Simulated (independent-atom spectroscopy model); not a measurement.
## X-ray fluorescence of CsAlMo₂O₈

Material: CsAlMo₂O₈, density 3.715 g/cm³ (from a cell in the Crystallography Open Database). Calculated with the Sherman equation for a thick sample under monochromatic light: primary fluorescence only, ideal detector. Only a fixed set of main lines is modelled (Kα, Kβ; from Sc Lℓ, Lη, Lα, Lβ1-4,6,15, Lγ1-3; from Gd Mα and Mβ, which are rough), and Siegbahn partners within 80 eV are merged at their weighted mean. Lines under 1 keV or 0.3 % are left out.

Conditions: 30 keV photons, incidence 30°, take-off 60° from the surface.

```
energy (keV)  assignment  relative intensity  depth (μm)
      17.374      Mo Kα2                52.1          53
      17.479      Mo Kα1               100.0          53
      19.601    Mo Kβ1,3                29.0          60
      19.965      Mo Kβ2                 4.5          62
```

The depth is the 1/e sampling depth of each line in this geometry.

No peak is listed for Cs, Al, O: its lines are not excited, lie outside the range or fall under the cut.
